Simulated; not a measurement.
# NaCNO: moving O off its site

NaCNO, Cm, a = 6.250 Å, b = 3.579 Å, c = 5.559 Å, β = 115.2°. The structure is a Materials Project entry; whether it is the stable form wasn't checked. The program: PBE+D3(BJ), PAW, 420 eV, Γ-centred 8×8×6 mesh on 4 atoms, Gaussian smearing 0.05 eV; no spin polarisation.

```xyz
4
Lattice="3.1030 -1.7896 -0.3692 3.1030 1.7896 -0.3692 -3.2623 0.0000 5.4541" Properties=species:S:1:pos:R:3 pbc="T T T"
Na    4.5825    0.0000    1.8865
C     2.9555    0.0000    4.6755
N     0.3034    0.0000    1.1139
O     2.6599    0.0000    3.4864
```

Atom 4 (O) moves by x along the unit vector (0.000, 1.000, 0.000), with its periodic images; all else is held. y is the free energy of the cell over the start, F the force along the path summed over the moved atoms. Symmetry makes y even in x.

| x (Å) | y (meV) | F (eV/Å) |
| --- | --- | --- |
| -0.600 | ? | ? |
| -0.200 | 79.4 | 0.86 |
| 0.000 | 0.0 | 0.00 |
| 0.100 | 18.5 | -0.38 |
| 0.300 | 196.3 | -1.51 |
| 0.400 | 386.3 | -2.32 |
| 0.500 | 663.0 | -3.23 |

Q: Fit y = c2 x² + c4 x⁴ to the energies of the other rows, give the force constant, and predict energy and force of the missing row.

A: Least squares on the rows shown. y = 1934.7 x² + 2884.5 x⁴. The force constant is 2 c2 = 3.87 eV/Å² (for all images moving together, not for a lone atom). The force −dy/dx at the missing row is 4.81 eV/Å (computed 4.15). With a term in x⁶ added, the coefficient of x² becomes 1815, 6 % less, which shows how far this figure hangs on the form. At x = -0.600 the fit asked for gives 1070.3 meV. The run gave 1032.4 meV, so the fit is 37.9 meV too high, 3.7 % of the span of the series, against an rms of 1.9 meV on the fitted rows. The row lies outside the fitted range. With a term in x⁶ added, a fit to the same known rows predicts 1024.0 meV, so most of the miss is curvature that the known rows already hold.

Cost: 7 runs of about 2 core-minutes in all, on Arm Neoverse V2 (shared hosts).